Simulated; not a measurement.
A single-point calculation of InSe (started from an entry of an open crystallographic database) with a PAW code, at the level LDA. The geometry is the r2SCAN+rVV10 minimum.

```yaml
crystal:
  lattice:
    - [2.0105578941, 1.1607961414, 8.410665907]
    - [-2.0105578941, 1.1607961414, 8.410665907]
    - [0.0, -2.3215922828, 8.410665907]
  atoms:
    - { symbol: In, position: [0.0004771572, 0.0004771572, 0.0004771572] }
    - { symbol: In, position: [0.1108703964, 0.1108703964, 0.1108703964] }
    - { symbol: Se, position: [0.6169580837, 0.6169580837, 0.6169580837] }
    - { symbol: Se, position: [0.8276943626, 0.8276943626, 0.8276943626] }
kpoints:
  mp_grid: { grid: [8, 8, 8] }
  band_path:
    path:
      - [0.0, 0.0, 0.0]
      - [-0.5, -0.5, -0.5]
      - [-0.5, -0.1793653849, -0.8206346151]
      - [-0.1793653849, 0.1793653849, -0.5]
      - [0.0, 0.0, -0.5]
      - [0.0, 0.3396826925, -0.3396826925]
      - [-0.3396826925, 0.0, -0.6603173075]
      - [-0.5, 0.0, -0.5]
    npoints: 1
hamiltonian:
  xc: lda
scf:
  occupations: { method: fixed }
  n_extra_bands: 5
output:
  forces: true
  stress: true
  eigenvalues: true
```

Some lines of the output have been replaced by numbered gaps.
```
Pseudopotential: In, paw, valence charge 13, recommended cutoff 420 eV (normal)
Pseudopotential: Se, paw, valence charge 16, recommended cutoff 420 eV (normal)
Functional definition: SPW92
Crystal: 4 atoms, lattice volume = 117.775 Å³
[1]
Bands: 34, of which v1, the nominal top of the filled ones, is band 29 counted from 1 (28 counted from 0)
[2]
preconditioner: auto → Resta (q_TF=auto, 2.424 Å⁻¹)  ε∞=3.5  [insulator: Δε(μ)=0.157 eV  ℏωp=21.1 eV]
SCF 1 converged in 7 iterations: F = -21682.720476 eV  dr2 = 1.28e-8
Free energy (F): -21682.720476 eV
Fermi energy:    6.888753 eV
--- Forces (eV/Å), atoms counted from 1 ---
[3]
--- Stress (GPa, compression-positive) ---
[4]
--- Band table (eV; the first three rows and the last of 65) ---
  k-point 0: bands = […, 3.4048, 5.3236, 5.5662, 5.5662, 5.6508, 5.6508, 8.3859, 8.7603, 11.0992, 11.0992, …]
  k-point 1: bands = […, 3.1204, 4.5367, 5.1974, 5.3695, 5.4867, 5.7667, 8.7405, 9.4419, 10.4008, 11.2534, …]
  k-point 2: bands = […, 2.3447, 3.3827, 4.8625, 4.9800, 5.1077, 5.8608, 8.7368, 8.9257, 10.8201, 10.9804, …]
  k-point 64: bands = […, 2.5518, 5.4911, 5.4911, 5.7330, 5.7330, 6.8888, 7.0632, 8.8183, 11.0166, 11.0166, …]
```

**Question.** What stood in the gaps? They hold the stress, the forces, the symmetry found, cutoff and plane waves at Γ.

**Answer.**
```
[1]
Basis set: ecut = 420 eV, 2309 PW (Γ), FFT grids on a1−a3, a2−a3, a3
[2]
Symmetry: 6 space group operations
Space group: R3m (ITA 160)
[3]
  atom   1  In      0.00000      0.00000      0.01449
  atom   2  In      0.00000      0.00000    -0.01698
  atom   3  Se      0.00000      0.00000      0.12002
  atom   4  Se      0.00000      0.00000    -0.11753
[4]
       -1.698837       0.000000       0.000000
        0.000000      -1.698837       0.000000
        0.000000       0.000000      -1.882846
  P = ⅓ Tr σ = -1.7602 GPa (-17.602 kbar)
```

The file bands.tsv (bands near the Fermi energy, numbered from 0, rounded):
```tsv
# k_distance	band_24	band_25	band_26	band_27	band_28	band_29	band_30	band_31	band_32
# fermi_ev = 6.888753
# [0, 0, 0] at k_distance = 0.000000
# [-0.5, -0.5, -0.5] at k_distance = 0.373525
# [-0.5, -0.1793653849, -0.8206346151] at k_distance = 1.375539
# [-0.1793653849, 0.1793653849, -0.5] at k_distance = 1.633868
# [0, 0, -0.5] at k_distance = 2.194402
# [0, 0.3396826925, -0.3396826925] at k_distance = 2.739851
# [-0.3396826925, 0, -0.6603173075] at k_distance = 2.991228
# [-0.5, 0, -0.5] at k_distance = 3.492235
# levels_relative_to = fermi_ev
0.000	-1.565	-1.323	-1.323	-1.238	-1.238	1.497	1.872	4.210	4.210
0.374	-1.398	-1.398	-1.156	-1.156	0.000	0.174	1.930	4.128	4.128
1.376	-4.012	-3.666	-2.538	-2.245	-1.808	1.649	2.339	3.282	4.340
1.634	-4.012	-3.666	-2.538	-2.245	-1.808	1.649	2.339	3.282	4.340
2.194	-3.497	-2.393	-2.347	-2.261	-1.707	1.079	1.820	3.570	3.883
2.740	-4.017	-3.684	-2.577	-2.224	-1.777	1.705	2.243	3.310	4.312
2.991	-4.017	-3.684	-2.577	-2.224	-1.777	1.705	2.243	3.310	4.312
3.492	-3.266	-2.643	-2.520	-2.060	-1.549	1.033	1.851	3.214	3.506
```
In order the rows are Γ, T, H₂, H₀, L, S₀, S₂, F.

Run as `dft run input.yaml --threads 2 --pin off --max-ram 2211MiB --backend cpu --events-out ev --progress --plain --runs-dir out`.

The values are computed, spin-unpolarised, and not measurements.

No spin-orbit coupling is included; it can move band edges with weight on the heavy atoms by tenths of an eV.

Time and hardware: 4 timed runs behind this (inputs of 4 atoms) took 24 s to 3.8 min of wall time each, on 2 threads (processor not recorded). For example: LDA single point, 24 s; r2SCAN+rVV10 relaxation, 3.8 min. Each time covers all that its run computed. The program was a development build.
